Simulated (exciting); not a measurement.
A run of exciting sodium:

input.xml

```xml
<input>
  <title>ZrS</title>
  <structure speciespath="./" tshift="false">
    <crystal scale="1">
      <basevect>0.000000000000 4.960531077143 4.960531077143</basevect>
      <basevect>4.960531077143 0.000000000000 4.960531077143</basevect>
      <basevect>4.960531077143 4.960531077143 0.000000000000</basevect>
    </crystal>
    <species speciesfile="Zr.xml" rmt="2.3">
      <atom coord="0.000000000000 0.000000000000 0.000000000000"/>
    </species>
    <species speciesfile="S.xml" rmt="1.9">
      <atom coord="0.500000000000 0.500000000000 0.500000000000"/>
    </species>
  </structure>
  <groundstate do="fromscratch" ngridk="7 7 7" rgkmax="7.5" gmaxvr="14" lmaxapw="10" lmaxmat="10" lmaxvr="8" xctype="GGA_PBE" stype="Fermi Dirac" swidth="0.00183747" nempty="24" ValenceRelativity="iora*" epsengy="1e-05" epspot="1e-05" maxscl="60" outputlevel="normal">
    <spin spinorb="true"/>
  </groundstate>
  <properties>
    <bandstructure>
      <plot1d>
        <path steps="80">
          <point coord="0 0 0" label="G"/>
          <point coord="0.5 0 0.5" label="X"/>
          <point coord="0.5 0.25 0.75" label="W"/>
          <point coord="0.375 0.375 0.75" label="K"/>
          <point coord="0 0 0" label="G"/>
          <point coord="0.5 0.5 0.5" label="L"/>
          <point coord="0.625 0.25 0.625" label="U"/>
          <point coord="0.5 0.25 0.75" label="W"/>
          <point coord="0.5 0.5 0.5" label="L"/>
          <point coord="0.375 0.375 0.75" label="K" breakafter="true"/>
          <point coord="0.625 0.25 0.625" label="U"/>
          <point coord="0.5 0 0.5" label="X"/>
        </path>
      </plot1d>
    </bandstructure>
    <chargedensityplot>
      <plot3d>
        <box grid="19 19 19">
          <origin coord="0 0 0"/>
          <point coord="1 0 0"/>
          <point coord="0 1 0"/>
          <point coord="0 0 1"/>
        </box>
      </plot3d>
    </chargedensityplot>
    <elfplot>
      <plot3d>
        <box grid="19 19 19">
          <origin coord="0 0 0"/>
          <point coord="1 0 0"/>
          <point coord="0 1 0"/>
          <point coord="0 0 1"/>
        </box>
      </plot3d>
    </elfplot>
    <exccplot>
      <plot3d>
        <box grid="19 19 19">
          <origin coord="0 0 0"/>
          <point coord="1 0 0"/>
          <point coord="0 1 0"/>
          <point coord="0 0 1"/>
        </box>
      </plot3d>
    </exccplot>
  </properties>
</input>
```

Potentials or basis: all-electron LAPW+lo, shipped species files, valence relativity iora*.

Run with:

```sh
$ OMP_NUM_THREADS=1 exciting_smp
```

Hardware: 1 thread of Arm Neoverse V2 (shared host).

Problem. How long does it take, and how much memory?

Solution. Wall time 100 s on 1 thread of Arm Neoverse V2, with other jobs on the host, peak memory 0.17 GiB. Counts: scf iterations 12, plane waves 262.
